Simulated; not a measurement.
# Bi2Te2S: a trial structure relaxed, part 2 of 4

Where does Bi2Te2S go from the start given, structure reported for this formula (R-3m, No. 166)?

DFT PBE, scalar-relativistic, plane waves, PAW.

### 3 A loose first relaxation

File input.yaml:

```yaml
crystal:
  lattice:
    - [2.1585286504, 1.2462270973, 10.0041877458]
    - [-2.1585286504, 1.2462270973, 10.0041877458]
    - [0.0, -2.4924541947, 10.0041877458]
  atoms:
    - { symbol: Bi, position: [0.608, 0.608, 0.608] }
    - { symbol: Bi, position: [0.392, 0.392, 0.392] }
    - { symbol: Te, position: [0.212, 0.212, 0.212] }
    - { symbol: Te, position: [0.788, 0.788, 0.788] }
    - { symbol: S, position: [0.0, 0.0, 0.0] }
basis:
  ecutwfc: 420
kpoints:
  mp_grid: { grid: [6, 6, 6] }
hamiltonian:
  xc: pbe
scf:
  occupations: { method: gaussian, width: 0.1 }
  lower_state_search: "off"
output:
  forces: true
  stress: true
  eigenvalues: true
relax:
  adjacent_minimum: "off"
  f_tol: 0.04
  max_steps: 70
  cell: { stress_tol: 0.4 }
```

On the command line:

```console
$ dft run input.yaml --threads 1 --pin off --max-ram 2560MiB --backend cpu --events-out ev --progress --plain --runs-dir out
```

Log:

```text
Warning: RAYON_NUM_THREADS=1 ignored (pool sized by the plan → 1); use --threads N
basis.fft_grid_basis auto: the FFT boxes are laid along the combinations [[1, 0, -1], [0, 1, -1], [0, 0, 1]] of the cell's own vectors, 4.317, 4.317 and 10.310 Å long. The dense box has 30×30×72 points. Along the cell's own vectors, as sized, it would have 72×72×72, 5.76 times as many. Of the 12 symmetry operations that the crystal satisfies within crystal.symmetry.tolerance (time reversal apart; of a slab, those that keep its plane) the dense box along the cell's own vectors carries 12, and the one as laid loses 8 of those. basis.fft_grid_basis: typed keeps the cell's own vectors: state it where this run's energies or levels are differenced outside the engine with another run's, or held beside a run that keeps those vectors.
Engine: dft, aarch64-unknown-linux-gnu
Pseudopotentials: kind: paw
Pseudopotential: Bi, paw, valence charge 15, recommended cutoff 420 eV (normal), Bi.paw
Pseudopotential: Te, paw, valence charge 16, recommended cutoff 420 eV (normal), Te.paw
Pseudopotential: S, paw, valence charge 6, recommended cutoff 420 eV (normal), S.paw
Functional definition: PBE
  parameter kappa = 0.804
  parameter beta = 0.06672455060314922
  exchange = pbe_x(kappa = kappa, mu = beta*pi^2/3)
  correlation = pbe_c(beta = beta)
Crystal: 5 atoms, lattice volume = 161.469 Å³
Basis set: ecut = 420 eV, 3153 PW (Γ), FFT grids on a1−a3, a2−a3, a3, exchange–correlation on 60×60×144 points (8 copies of the dense FFT grid, shifted against one another)
Bands: 41, of which v1, the nominal top of the filled ones, is band 34 counted from 1 (33 counted from 0)
Symmetry: 12 space group operations
Space group: R-3m (ITA 166), of the structure as read, at distance tolerance 5.4e-5 Å
k-points: 32 of 216
Non-local potential: Bi, projectors of the file, l = 0: 2, l = 1: 2, l = 2: 2, l = 3: 2
Non-local potential: Te, projectors of the file, l = 0: 2, l = 1: 2, l = 2: 2, l = 3: 2
Non-local potential: S, projectors of the file, l = 0: 2, l = 1: 2, l = 2: 2
PAW form: soft (Blöchl's): semilocal exchange-correlation on the pseudo side does not see the compensation charge
PAW one-centre angular grid: Bi, 590 points (default); XC on 64 Gauss nodes
PAW one-centre angular grid: Te, 590 points (default); XC on 64 Gauss nodes
PAW one-centre angular grid: S, 110 points (default); XC on 64 Gauss nodes
Initial density: superposition of atomic densities (neutral atoms: chi_scale 0, normalization atom), corrected by the library's trained network
Initial wavefunctions: pseudopotential atomic-orbital guess
Functional: x = pbe(κ = 0.804, μ = 0.2195149727645171), c = pbe(β = 0.06672455060314922)
SCF iter   1: F=—  HF=-39656.447783 eV  |F-HF|=—  |Δ(HF+E_count)|=         —  Δρ=1.31e-3  dr2=7.57e-3  ethr=1.77e-3  ⟨swp⟩=8.8  Hψ=5706  notcnv=0
preconditioner: auto → Resta (q_TF=auto, 2.362 Å⁻¹)  ε∞=4.6  [insulator: Δε(μ)=0.221 eV  Ē_g=8.155 eV  σ=0.100 eV  W_gap=0.88  n_scr=36 (ndim 8)  ℏωp=15.5 eV  f_vac=0.009  D(μ)=0.03/eV (n_scr^D=0)  ε∞_Penn≈4.6]
SCF iter   2: F=—  HF=-39656.444144 eV  |F-HF|=—  |Δ(HF+E_count)|=   3.64e-3  Δρ=7.27e-4  dr2=2.39e-3  ethr=1.11e-5  ⟨swp⟩=2.1  Hψ=2403  notcnv=0
SCF iter   3: F=—  HF=-39656.444245 eV  |F-HF|=—  |Δ(HF+E_count)|=   1.01e-4  Δρ=2.42e-4  dr2=1.29e-4  ethr=3.52e-6  ⟨swp⟩=2.2  Hψ=1712  notcnv=0
SCF iter   4: F=—  HF=-39656.444272 eV  |F-HF|=—  |Δ(HF+E_count)|=   2.70e-5  Δρ=1.07e-4  dr2=2.17e-5  ethr=1.90e-7  ⟨swp⟩=2.0  Hψ=1663  notcnv=0
SCF iter   5: F=—  HF=-39656.444286 eV  |F-HF|=—  |Δ(HF+E_count)|=   1.42e-5  Δρ=2.07e-5  dr2=1.00e-6  ethr=3.18e-8  ⟨swp⟩=2.0  Hψ=2039  notcnv=0
SCF iter   6: F=—  HF=-39656.444287 eV  |F-HF|=—  |Δ(HF+E_count)|=   9.62e-7  Δρ=9.36e-6  dr2=2.10e-7  ethr=1.47e-9  ⟨swp⟩=2.2  Hψ=2005  notcnv=0
SCF iter   7: F=-39656.444287 eV  HF=-39656.444287 eV  |F-HF|=2.11e-10  |Δ(HF+E_count)|=   2.46e-8  Δρ=2.57e-6  dr2=1.14e-8  ethr=1.47e-10  ⟨swp⟩=10.3  Hψ=6437  notcnv=0
SCF 1 converged in 7 iterations: F = -39656.444287 eV  dr2 = 1.14e-8
relax step   1: F+E_penalty+E_count = -39656.44428725 eV  Δ(F+E_penalty+E_count) = +0.000e0 eV  max|allowed force component| = 6.824e-1 eV/Å  Δτ_max = 0.0000 Å  P = -1.335 GPa  Ω = 161.469 Å³  (7 SCF iters, dr2 threshold 1.00e-7 eV, accepted)
Crystal: 5 atoms, lattice volume = 157.396 Å³
Basis set: ecut = 420 eV, 3075 PW (Γ), FFT grids on a1−a3, a2−a3, a3, exchange–correlation on 60×60×144 points (8 copies of the dense FFT grid, shifted against one another)
Initial density: handed on by an earlier stage of this run
Initial wavefunctions: those handed on with the density
iter 1 solved again at ethr=1.30e-4 eV; its pass at ethr=3.10e-3 eV (dr2=8.83e-2 eV) is discarded
SCF iter   1: F=—  HF=-39656.476159 eV  |F-HF|=—  |Δ(HF+E_count)|=         —  Δρ=3.82e-3  dr2=8.79e-2  ethr=1.30e-4  ⟨swp⟩=1.0  Hψ=6571  notcnv=0
preconditioner: auto → Kerker (q_TF=auto, 2.372 Å⁻¹)  [metal: Δε(μ)=0.019 eV  Ē_g=8.425 eV  σ=0.100 eV  W_gap=0.11  n_scr=36 (ndim 8)  ℏωp=15.7 eV  f_vac=0.013  D(μ)=0.10/eV (n_scr^D=0)]
SCF iter   2: F=—  HF=-39656.469049 eV  |F-HF|=—  |Δ(HF+E_count)|=   7.11e-3  Δρ=2.25e-3  dr2=3.63e-2  ethr=1.29e-4  ⟨swp⟩=1.0  Hψ=1312  notcnv=0
SCF iter   3: F=—  HF=-39656.463792 eV  |F-HF|=—  |Δ(HF+E_count)|=   5.26e-3  Δρ=6.00e-4  dr2=4.64e-3  ethr=5.33e-5  ⟨swp⟩=1.0  Hψ=1313  notcnv=0
SCF iter   4: F=—  HF=-39656.463291 eV  |F-HF|=—  |Δ(HF+E_count)|=   5.01e-4  Δρ=3.29e-4  dr2=3.79e-4  ethr=6.82e-6  ⟨swp⟩=2.0  Hψ=1528  notcnv=0
SCF iter   5: F=—  HF=-39656.463401 eV  |F-HF|=—  |Δ(HF+E_count)|=   1.10e-4  Δρ=9.71e-5  dr2=6.86e-5  ethr=5.57e-7  ⟨swp⟩=2.0  Hψ=1700  notcnv=0
SCF iter   6: F=—  HF=-39656.463419 eV  |F-HF|=—  |Δ(HF+E_count)|=   1.80e-5  Δρ=4.40e-5  dr2=8.03e-6  ethr=1.01e-7  ⟨swp⟩=2.1  Hψ=1686  notcnv=0
SCF iter   7: F=—  HF=-39656.463424 eV  |F-HF|=—  |Δ(HF+E_count)|=   5.12e-6  Δρ=1.48e-5  dr2=9.91e-7  ethr=1.18e-8  ⟨swp⟩=2.0  Hψ=1766  notcnv=0
SCF iter   8: F=-39656.463425 eV  HF=-39656.463425 eV  |F-HF|=3.63e-8  |Δ(HF+E_count)|=   7.11e-7  Δρ=5.15e-6  dr2=8.35e-8  ethr=7.35e-10  ⟨swp⟩=7.4  Hψ=5848  notcnv=0
SCF 2 converged in 8 iterations: F = -39656.463425 eV  dr2 = 8.35e-8
relax step   2: F+E_penalty+E_count = -39656.46342482 eV  Δ(F+E_penalty+E_count) = -1.914e-2 eV  max|allowed force component| = 5.840e-1 eV/Å  Δτ_max = 0.1284 Å  P = +1.926 GPa  Ω = 157.396 Å³  energy of the carried Pulay correction = +6.353e-4 eV  (8 SCF iters, dr2 threshold 5.00e-7 eV, accepted)
Crystal: 5 atoms, lattice volume = 162.142 Å³
Basis set: ecut = 420 eV, 3177 PW (Γ), FFT grids on a1−a3, a2−a3, a3, exchange–correlation on 60×60×144 points (8 copies of the dense FFT grid, shifted against one another)
iter 1 solved again at ethr=4.58e-5 eV; its pass at ethr=3.10e-3 eV (dr2=3.11e-2 eV) is discarded
SCF iter   1: F=—  HF=-39656.531652 eV  |F-HF|=—  |Δ(HF+E_count)|=         —  Δρ=2.45e-3  dr2=3.10e-2  ethr=4.58e-5  ⟨swp⟩=1.9  Hψ=7301  notcnv=0
preconditioner: auto → Resta (q_TF=auto, 2.360 Å⁻¹)  ε∞=4.5  [insulator: Δε(μ)=0.207 eV  Ē_g=8.277 eV  σ=0.100 eV  W_gap=0.86  n_scr=36 (ndim 8)  ℏωp=15.4 eV  f_vac=0.020  D(μ)=0.04/eV (n_scr^D=0)  ε∞_Penn≈4.5]
SCF iter   2: F=—  HF=-39656.528526 eV  |F-HF|=—  |Δ(HF+E_count)|=   3.13e-3  Δρ=1.72e-3  dr2=7.75e-3  ethr=4.56e-5  ⟨swp⟩=1.3  Hψ=1338  notcnv=0
SCF iter   3: F=—  HF=-39656.528012 eV  |F-HF|=—  |Δ(HF+E_count)|=   5.13e-4  Δρ=8.42e-4  dr2=2.69e-3  ethr=1.14e-5  ⟨swp⟩=1.8  Hψ=1426  notcnv=0
SCF iter   4: F=—  HF=-39656.527845 eV  |F-HF|=—  |Δ(HF+E_count)|=   1.68e-4  Δρ=1.67e-4  dr2=5.54e-5  ethr=3.95e-6  ⟨swp⟩=2.0  Hψ=1559  notcnv=0
SCF iter   5: F=—  HF=-39656.527906 eV  |F-HF|=—  |Δ(HF+E_count)|=   6.19e-5  Δρ=7.19e-5  dr2=9.04e-6  ethr=8.14e-8  ⟨swp⟩=2.0  Hψ=1856  notcnv=0
SCF iter   6: F=-39656.527916 eV  HF=-39656.527916 eV  |F-HF|=4.17e-7  |Δ(HF+E_count)|=   9.38e-6  Δρ=1.48e-5  dr2=4.99e-7  ethr=7.35e-10  ⟨swp⟩=6.2  Hψ=7343  notcnv=0
SCF 3 converged in 6 iterations: F = -39656.527916 eV  dr2 = 4.99e-7
relax step   3: F+E_penalty+E_count = -39656.52791624 eV  Δ(F+E_penalty+E_count) = -6.449e-2 eV  max|allowed force component| = 1.107e-1 eV/Å  Δτ_max = 0.0749 Å  P = +0.103 GPa  Ω = 162.142 Å³  energy of the carried Pulay correction = -1.034e-4 eV  (6 SCF iters, dr2 threshold 5.00e-7 eV, accepted)
Crystal: 5 atoms, lattice volume = 164.362 Å³
Basis set: ecut = 420 eV, 3197 PW (Γ), FFT grids on a1−a3, a2−a3, a3, exchange–correlation on 60×60×144 points (8 copies of the dense FFT grid, shifted against one another)
iter 1 solved again at ethr=6.73e-6 eV; its pass at ethr=3.10e-3 eV (dr2=4.57e-3 eV) is discarded
SCF iter   1: F=—  HF=-39656.541557 eV  |F-HF|=—  |Δ(HF+E_count)|=         —  Δρ=1.21e-3  dr2=4.75e-3  ethr=6.73e-6  ⟨swp⟩=2.1  Hψ=7436  notcnv=0
preconditioner: auto → Resta (q_TF=auto, 2.355 Å⁻¹)  ε∞=4.4  [insulator: Δε(μ)=0.350 eV  Ē_g=8.263 eV  σ=0.100 eV  W_gap=0.99  n_scr=42 (ndim 8)  ℏωp=15.3 eV  f_vac=0.024  D(μ)=0.00/eV (n_scr^D=0)  ε∞_Penn≈4.4]
SCF iter   2: F=—  HF=-39656.541281 eV  |F-HF|=—  |Δ(HF+E_count)|=   2.77e-4  Δρ=6.53e-4  dr2=8.14e-4  ethr=6.73e-6  ⟨swp⟩=1.8  Hψ=1393  notcnv=0
SCF iter   3: F=—  HF=-39656.541267 eV  |F-HF|=—  |Δ(HF+E_count)|=   1.33e-5  Δρ=3.78e-4  dr2=3.30e-4  ethr=1.20e-6  ⟨swp⟩=1.7  Hψ=1482  notcnv=0
SCF iter   4: F=—  HF=-39656.541284 eV  |F-HF|=—  |Δ(HF+E_count)|=   1.70e-5  Δρ=5.79e-5  dr2=8.64e-6  ethr=4.85e-7  ⟨swp⟩=2.0  Hψ=1553  notcnv=0
SCF iter   5: F=—  HF=-39656.541288 eV  |F-HF|=—  |Δ(HF+E_count)|=   3.34e-6  Δρ=2.08e-5  dr2=8.17e-7  ethr=1.27e-8  ⟨swp⟩=2.0  Hψ=1951  notcnv=0
SCF iter   6: F=-39656.541288 eV  HF=-39656.541288 eV  |F-HF|=1.10e-8  |Δ(HF+E_count)|=   5.24e-7  Δρ=4.92e-6  dr2=6.18e-8  ethr=7.35e-10  ⟨swp⟩=7.2  Hψ=5827  notcnv=0
SCF 4 converged in 6 iterations: F = -39656.541288 eV  dr2 = 6.18e-8
relax step   4: F+E_penalty+E_count = -39656.54128821 eV  Δ(F+E_penalty+E_count) = -1.337e-2 eV  max|allowed force component| = 5.958e-2 eV/Å  Δτ_max = 0.0429 Å  P = +0.004 GPa  Ω = 164.362 Å³  energy of the carried Pulay correction = -4.416e-4 eV  (6 SCF iters, dr2 threshold 5.00e-7 eV, accepted)
Crystal: 5 atoms, lattice volume = 167.418 Å³
Basis set: ecut = 420 eV, 3251 PW (Γ), FFT grids on a1−a3, a2−a3, a3, exchange–correlation on 60×60×144 points (8 copies of the dense FFT grid, shifted against one another)
iter 1 solved again at ethr=2.20e-5 eV; its pass at ethr=3.10e-3 eV (dr2=1.50e-2 eV) is discarded
SCF iter   1: F=—  HF=-39656.547638 eV  |F-HF|=—  |Δ(HF+E_count)|=         —  Δρ=2.11e-3  dr2=1.51e-2  ethr=2.20e-5  ⟨swp⟩=2.1  Hψ=7143  notcnv=0
preconditioner: auto → Resta (q_TF=auto, 2.348 Å⁻¹)  ε∞=4.4  [insulator: Δε(μ)=0.508 eV  Ē_g=8.264 eV  σ=0.100 eV  W_gap=1.00  n_scr=42 (ndim 8)  ℏωp=15.2 eV  f_vac=0.041  D(μ)=0.00/eV (n_scr^D=0)  ε∞_Penn≈4.4]
SCF iter   2: F=—  HF=-39656.546718 eV  |F-HF|=—  |Δ(HF+E_count)|=   9.19e-4  Δρ=1.09e-3  dr2=2.43e-3  ethr=2.20e-5  ⟨swp⟩=1.8  Hψ=1394  notcnv=0
SCF iter   3: F=—  HF=-39656.546615 eV  |F-HF|=—  |Δ(HF+E_count)|=   1.03e-4  Δρ=6.66e-4  dr2=7.92e-4  ethr=3.58e-6  ⟨swp⟩=1.6  Hψ=1379  notcnv=0
SCF iter   4: F=—  HF=-39656.546650 eV  |F-HF|=—  |Δ(HF+E_count)|=   3.47e-5  Δρ=8.45e-5  dr2=1.24e-5  ethr=1.16e-6  ⟨swp⟩=2.0  Hψ=1543  notcnv=0
SCF iter   5: F=—  HF=-39656.546654 eV  |F-HF|=—  |Δ(HF+E_count)|=   3.98e-6  Δρ=2.98e-5  dr2=1.22e-6  ethr=1.82e-8  ⟨swp⟩=2.0  Hψ=1884  notcnv=0
SCF iter   6: F=-39656.546655 eV  HF=-39656.546655 eV  |F-HF|=1.18e-8  |Δ(HF+E_count)|=   8.31e-7  Δρ=6.00e-6  dr2=1.12e-7  ethr=3.26e-10  ⟨swp⟩=7.3  Hψ=6283  notcnv=0
SCF 5 converged in 6 iterations: F = -39656.546655 eV  dr2 = 1.12e-7
relax step   5: F+E_penalty+E_count = -39656.54665491 eV  Δ(F+E_penalty+E_count) = -5.367e-3 eV  max|allowed force component| = 3.429e-2 eV/Å  Δτ_max = 0.0756 Å  P = +0.119 GPa  Ω = 167.418 Å³  energy of the carried Pulay correction = -8.997e-4 eV  (6 SCF iters, dr2 threshold 2.22e-7 eV, accepted)
Initial wavefunctions: pseudopotential atomic-orbital guess (no wavefunctions were taken with the density)
iter 1 solved again at ethr=4.14e-7 eV; its pass at ethr=3.10e-3 eV (dr2=2.82e-4 eV) is discarded
SCF iter   1: F=—  HF=-39656.544500 eV  |F-HF|=—  |Δ(HF+E_count)|=         —  Δρ=2.83e-4  dr2=4.10e-6  ethr=4.14e-7  ⟨swp⟩=3.7  Hψ=9302  notcnv=0
preconditioner: auto → Resta (q_TF=auto, 2.348 Å⁻¹)  ε∞=4.4  [insulator: Δε(μ)=0.515 eV  Ē_g=8.265 eV  σ=0.100 eV  W_gap=1.00  n_scr=42 (ndim 8)  ℏωp=15.2 eV  f_vac=0.040  D(μ)=0.00/eV (n_scr^D=0)  ε∞_Penn≈4.4]
SCF iter   2: F=—  HF=-39656.546718 eV  |F-HF|=—  |Δ(HF+E_count)|=   2.22e-3  Δρ=1.43e-4  dr2=1.19e-6  ethr=6.03e-9  ⟨swp⟩=2.2  Hψ=2339  notcnv=0
SCF iter   3: F=—  HF=-39656.547470 eV  |F-HF|=—  |Δ(HF+E_count)|=   7.52e-4  Δρ=3.57e-5  dr2=6.94e-7  ethr=1.75e-9  ⟨swp⟩=2.4  Hψ=1752  notcnv=0
SCF iter   4: F=—  HF=-39656.547516 eV  |F-HF|=—  |Δ(HF+E_count)|=   4.64e-5  Δρ=5.47e-6  dr2=1.15e-8  ethr=1.02e-9  ⟨swp⟩=2.0  Hψ=1488  notcnv=0
SCF iter   5: F=-39656.547517 eV  HF=-39656.547517 eV  |F-HF|=5.54e-9  |Δ(HF+E_count)|=   1.02e-6  Δρ=8.54e-7  dr2=2.47e-9  ethr=4.71e-12  ⟨swp⟩=7.1  Hψ=6104  notcnv=0
SCF 6 converged in 5 iterations: F = -39656.547517 eV  dr2 = 2.47e-9
relax step   6: F+E_penalty+E_count = -39656.54751717 eV  Δ(F+E_penalty+E_count) = -8.623e-4 eV  max|allowed force component| = 3.422e-2 eV/Å  Δτ_max = 0.0000 Å  P = +0.118 GPa  Ω = 167.418 Å³  stress off target by 2.39e-1 GPa  SCF on the basis re-selected at this cell (its energy is not comparable with the rows above)  (5 SCF iters)
basis re-selected at this cell: Δ(F+E_penalty+E_count) = -8.623e-4 eV, ΔP = -0.002 GPa vs the last step (what re-selecting the basis moved, of the pressure what is left beyond the Pulay correction that the steps carried, after the strain that the cell walked since its last selection, with what the two solves' SCF thresholds leave and, on support functions, any second-order correction that the steps lacked; it is no measure of the basis error at this ecutwfc). This SCF's stress stands 2.39e-1 GPa from its target on what of the cell is left free (relax.cell.stress_tol is 4.00e-1 GPa) and its largest allowed force component is 3.42e-2 eV/Å (relax.f_tol is 4.00e-2 eV/Å): within both
SCF converged after 5 iterations
Free energy (F): -39656.547517 eV
Harris-Foulkes:  -39656.547517 eV  (|F-HF|=5.54e-9)
Internal energy: -39656.547516 eV  (E = F + TS)
E sigma→0 (E₀):  -39656.547517 eV
Entropy (-TS):   -0.000001 eV (-0.000 meV/atom)
Fermi energy:    7.847050 eV
--- Per-component energies (eV) ---
  E_band       = -806.828451
  E_kinetic    = 1067.260940
  E_local      = -6267.148960  (includes V_loc(G=0)·N_el)
  E_nonlocal   = 531.183835
  E_hartree    = 2890.917368
  E_xc         = -648.145770
  E_vxc        = -583.508012  (∫ρ·V_xc dr)
  E_paw        = -31250.307881  (= ΣΔE_a)
  E_vpaw       = -1336.451102  (= ΣTr[D̂ρ^β])
  E_aug_tail   = -0.001262  (compensation charges beyond the density's cutoff)
  E_ewald      = -5980.305786
  E_smearing   = -0.000001  (= −TS)
  E_closure    = -0.000000  (closes the sum)
  Σ components = -39656.547517   (vs F -39656.547517, Δ=0.00e0)
--- Forces (eV/Å), atoms counted from 1 ---
  atom   1  Bi     0.00000000    -0.00000000     0.02627340
  atom   2  Bi    -0.00000000     0.00000000    -0.02627340
  atom   3  Te     0.00000000     0.00000000    -0.03422009
  atom   4  Te    -0.00000000    -0.00000000     0.03422009
  atom   5  S      0.00000000     0.00000000    -0.00000000
  max |Σ_I F_I| component: 4.63e-18 eV/Å
--- Stress (GPa, compression-positive) ---
        0.056955       0.000000      -0.000000
        0.000000       0.056955      -0.000000
       -0.000000      -0.000000       0.239245
  P = ⅓ Tr σ = 0.1177 GPa (1.177 kbar)
--- Band table (eV; the first three rows and the last of 32) ---
  k-point 0: bands = ["-28.5503", "-28.5503", "-28.5499", "-28.5499", "-28.5453", "-28.5453", "-28.5451", "-28.5451", "-28.5432", "-28.5430", "-15.2083", "-15.2083", "-15.2059", "-15.2059", "-15.2009", "-15.1994", "-15.1965", "-15.1965", "-15.1900", "-15.1900", "-5.7772", "-4.6553", "-3.6890", "-0.9446", "-0.4519", "5.6082", "5.6082", "5.8154", "5.9495", "6.7046", "6.7046", "7.0625", "7.0625", "7.5898", "8.1043", "9.0693", "9.0693", "9.8927", "10.3164", "10.3164", "13.7670"]
  k-point 1: bands = ["-28.5503", "-28.5501", "-28.5499", "-28.5496", "-28.5454", "-28.5453", "-28.5452", "-28.5450", "-28.5430", "-28.5428", "-15.2105", "-15.2070", "-15.2041", "-15.2017", "-15.2006", "-15.1991", "-15.1977", "-15.1958", "-15.1919", "-15.1899", "-5.5508", "-4.4289", "-3.5627", "-1.0919", "-0.7429", "4.6238", "5.0777", "5.2124", "5.5050", "6.4636", "6.6297", "6.8048", "6.8608", "7.0249", "9.0439", "9.6185", "9.7379", "10.0998", "10.4685", "10.7720", "12.8377"]
  k-point 2: bands = ["-28.5503", "-28.5500", "-28.5495", "-28.5490", "-28.5456", "-28.5453", "-28.5452", "-28.5448", "-28.5425", "-28.5424", "-15.2166", "-15.2109", "-15.2054", "-15.2005", "-15.1988", "-15.1955", "-15.1933", "-15.1918", "-15.1893", "-15.1889", "-4.9341", "-3.8322", "-3.3165", "-1.7498", "-1.3519", "3.3385", "4.5641", "4.6645", "4.7628", "5.6057", "5.8281", "6.5568", "6.8028", "7.0920", "8.8678", "9.8266", "10.1507", "10.6191", "11.1288", "11.6456", "12.0051"]
  k-point 31: bands = ["-28.5503", "-28.5503", "-28.5499", "-28.5499", "-28.5453", "-28.5453", "-28.5451", "-28.5451", "-28.5432", "-28.5430", "-15.2083", "-15.2083", "-15.2059", "-15.2059", "-15.2009", "-15.1994", "-15.1965", "-15.1965", "-15.1900", "-15.1900", "-5.7623", "-4.7376", "-3.5540", "-1.2617", "-0.1762", "5.4719", "5.6074", "5.6074", "6.5211", "6.7783", "6.7783", "6.9590", "6.9590", "7.0268", "8.5276", "9.2131", "9.2131", "9.7956", "10.1632", "10.1632", "13.7278"]
--- Relaxed structure (5 steps of the walk, 5 accepted, 1 SCFs on fresh bases) ---
  F+E_penalty+E_count = -39656.54751717 eV   max|allowed force component| = 3.422e-2 eV/Å   (the final SCF, on the basis selected at the relaxed cell)
  cell:  # Å, volume = 167.4178 Å³
    - [2.1504429065008703, 1.2415587909277876, 10.450938272549083]
    - [-2.1504429065008703, 1.2415587909277876, 10.450938272549083]
    - [1.7226649330710446e-33, -2.4831175819078104, 10.450938272542876]
  atoms:
    - { symbol: Bi, position: [0.6111104055350904, 0.6111104055350904, 0.6111104055350902] }
    - { symbol: Bi, position: [0.3888895944649099, 0.3888895944649099, 0.3888895944649098] }
    - { symbol: Te, position: [0.22100921921915884, 0.22100921921915884, 0.22100921921915878] }
    - { symbol: Te, position: [0.7789907807808417, 0.7789907807808417, 0.7789907807808415] }
    - { symbol: S, position: [-4.623992858614869e-19, -4.623992858614864e-19, -4.623992858582871e-19] }
```

Wall time 64 s (1 thread of Arm Neoverse V2, shared host); peak memory 0.51 GiB.

The steps of the relaxation:

| step | energy from step 1 (eV/cell) | largest force component (eV/Å) | pressure (GPa) | volume (Å³) |
| --- | --- | --- | --- | --- |
| 1 | 0.0000 | 0.6824 | -1.33 | 161.47 |
| 2 | -0.0191 | 0.5840 | 1.93 | 157.40 |
| 3 | -0.0836 | 0.1107 | 0.10 | 162.14 |
| 4 | -0.0970 | 0.0596 | 0.00 | 164.36 |
| 5 | -0.1024 | 0.0343 | 0.12 | 167.42 |
| 6 | -0.1032 | 0.0342 | 0.12 | 167.42 |

Step 1 is the start. Step 6 repeats the geometry before it on a plane-wave basis chosen anew for that cell, so its energy need not be comparable with the rows above.

Lengths and angles in the start's conventional setting:

|  | before | after | change |
| --- | --- | --- | --- |
| a (Å) | 4.317 | 4.301 | -0.4 % |
| b (Å) | 4.317 | 4.301 | -0.4 % |
| c (Å) | 30.013 | 31.353 | +4.5 % |
| volume (Å³/atom) | 32.29 | 33.48 | +3.7 % |
| shortest distance (Å) | 3.052 | 3.033 | -0.6 % |
| space group (0.01 Å) | R-3m | R-3m | same |

The run keeps the 12 symmetry operations of the start, so it could not have lowered the symmetry.

(Part 2 of 4 ends here.)
